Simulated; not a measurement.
Na3Bi:

```
Bi Na
1.0
     5.44800    0.00000    0.00000
    -2.72400    4.71811    0.00000
     0.00000    0.00000    9.65500
Bi Na
2 6
Direct
  0.66667 0.33333 0.75000
  0.33333 0.66667 0.25000
  0.66667 0.33333 0.41700
  0.33333 0.66667 0.91700
  0.66667 0.33333 0.08300
  0.33333 0.66667 0.58300
  0.00000 0.00000 0.75000
  0.00000 0.00000 0.25000
```

| Quantity | Value |
| --- | --- |
| Program | unnamed code |
| Task | relaxation of cell and atoms |
| Functional | LDA |
| Potentials or basis | built-in PAW |
| Cutoff | 420 eV (not typed: the program's choice for these potentials) |
| k mesh | 5 × 5 × 3 |
| Occupations | fermi-dirac, width 0.05 eV |
| Spin | no spin polarisation |

At the start: volume 31.02 Å³/atom.

How do energy, volume and symmetry change on relaxing?

It ends after 5 steps and the volume is 28.78 Å³/atom (-7.2 %); space group P6_3/mmc (No. 194, to 0.05 Å).

Step by step:
| step | energy change (eV) | largest force (eV/Å) | volume (Å³) |
| --- | --- | --- | --- |
| 1 | 0.0000 | 0.0173 | 248.17 |
| 2 | -0.0621 | 0.0223 | 238.51 |
| 3 | -0.0810 | 0.0007 | 229.16 |
| 4 | -0.0812 | 0.0004 | 230.27 |
| 5 | -0.0804 | 0.0004 | 230.27 |

Final structure:
```xyz
8
Lattice="5.3085 0.0000 0.0000 -2.6543 4.5973 0.0000 0.0000 0.0000 9.4354" Properties=species:S:1:pos:R:3 pbc="T T T"
Bi    2.6543    1.5324    7.0765
Bi    0.0000    3.0649    2.3588
Na    2.6543    1.5324    3.9335
Na    0.0000    3.0649    8.6512
Na    2.6543    1.5324    0.7841
Na    0.0000    3.0649    5.5018
Na    0.0000    0.0000    7.0765
Na    0.0000    0.0000    2.3588
```

Caveat: the plane-wave basis is chosen anew once the cell has moved, so the energies of steps on either side of that aren't comparable; the PAW data sets come from PBE, with cores solved anew for the run's functional, which leaves a small shift of forces and pressure.

Cost: the LDA cell relaxation behind this (8 atoms in its input) needed 9.3 s on 4 threads of Arm Neoverse V1, with a peak memory of 0.56 GiB. Launch command: `dft run input.yaml --threads 4 --pin off --max-ram 11264MiB --backend cpu --events-out ev --progress --plain --runs-dir out`. The host was shared with other jobs. The program was a development build.
